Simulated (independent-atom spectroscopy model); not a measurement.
Simulated ion backscattering from a thin film (Rutherford cross sections with L'Ecuyer screening, mean atomic weights, no energy loss or resonances); ideal resolution, and atoms about as light as the ion give no peak. Conditions: 0.2 MeV ¹H ions, scattering angle 170°.

Q: Which composition gives this spectrum?

| energy (keV) | relative intensity |
| --- | --- |
| 150.3 | 1.1 |
| 189.3 | 22.4 |
| 194.3 | 100.0 |

In this model the signal per atom, relative to the largest, is 0.0163 for the peak at 150.3, 0.336 for the peak at 189.3, 1.00 for the peak at 194.3.

A. Ba₅Ge₂N₆
B. Ba₂Ge₂N
C. Ba₆Ge₅N₂
D. Ba₃Ge₂N₂

A: D. Assignments: 150.3 N, 189.3 Ge, 194.3 Ba. Intensity over signal per atom gives N 1.1/0.0163 ≈ 67, Ge 22.4/0.336 ≈ 67, Ba 100.0/1.00 ≈ 100, in the ratio 2 : 2 : 3.
